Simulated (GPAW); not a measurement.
Crystal: Fe.

```xyz
1
Lattice="-1.4430 1.4430 1.4430 1.4430 -1.4430 1.4430 1.4430 1.4430 -1.4430" Properties=species:S:1:pos:R:3 pbc="T T T"
Fe    0.0000    0.0000    0.0000
```

Base run:

| Quantity | Value |
| --- | --- |
| Program | GPAW 26.7.0 |
| Functional | PBEsol |
| Potentials or basis | PAW data sets generated in the run's folder for this functional |
| Cutoff | 600 eV |
| Basis | pw |
| k mesh | 13 × 13 × 13 |
| Occupations | fermi-dirac, width 0.05 eV |
| Spin | collinear spin, ferromagnetic start |
| Starting moments | [3.0] μB |
| Hubbard terms | Fe d U = 6 eV |

Its results: pressure 18.9 GPa; net moment 3.10 μB per cell; site moments Fe +3.32 μB.

After a change of settings the same cell gave: pressure 33.0 GPa; net moment 3.39 μB per cell; site moments Fe +3.59 μB. Which change was it?
A. hubbard terms from Fe d U = 6 eV to none
B. hubbard terms from Fe d U = 6 eV to Fe d U = 8 eV
C. hubbard terms from Fe d U = 6 eV to Fe d U = 4 eV

B.

Caveats: the U is typed as a test and isn't derived for this compound; the pressure on the cell as given is tens of GPa (some runs).

Wall time of the runs: PBEsol+U band structure (6 runs), 68 to 76 s each; PBEsol band structure, 81 s. They ran on one thread of Intel Xeon at 2.5 GHz (Skylake/Cascade Lake). This isn't a like-for-like benchmark. The hosts were shared with other jobs, which can slow a run.
